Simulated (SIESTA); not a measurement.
Crystal: TiNi.

```xyz
2
Lattice="2.9881 0.0000 0.0000 0.0000 2.9881 0.0000 0.0000 0.0000 2.9881" Properties=species:S:1:pos:R:3 pbc="T T T"
Ni    0.0000    0.0000    0.0000
Ti    1.4940    1.4940    1.4940
```

The cell comes from a database or a generator and needn't be the stable form of this composition.

Base run:

| Quantity | Value |
| --- | --- |
| Program | SIESTA 5.4.2 |
| Functional | PBE |
| Potentials or basis | PseudoDojo 0.4 standard (PBE files) |
| Basis | DZP (energy shift 0.003 Ry; two zetas on semicore shells) |
| Grid cutoff | 800 Ry |
| Energy shift | 0.003 Ry |
| k mesh | 9 × 9 × 9 |
| Occupations | fermi-dirac, width 0.05 eV |
| Spin | collinear spin, ferromagnetic start |
| Starting moments | [1.0, 1.0] μB |
| Fixed moment | 0 μB |

Its results: pressure 2.6 GPa.

Q: The run is repeated on the same cell with these changes: fixed moment from 0 μB to 1 μB. What comes out?

A: Pressure 3.7 GPa; site moments Ni +0.33; Ti +0.67 μB.

Caveats: short orbitals over semicore shells can move pressures by several GPa; the basis of atomic orbitals isn't converged, which shifts pressures, moduli and gaps; the total moment is fixed, so each spin has its own Fermi level; the moment is held away from its start (some runs).

Of two timed runs behind this (PBE single point; inputs of 2 atoms), the shorter took 2.7 min of wall time and the longer 3 min, on one thread of Arm Neoverse V1. The hosts were shared with other jobs.
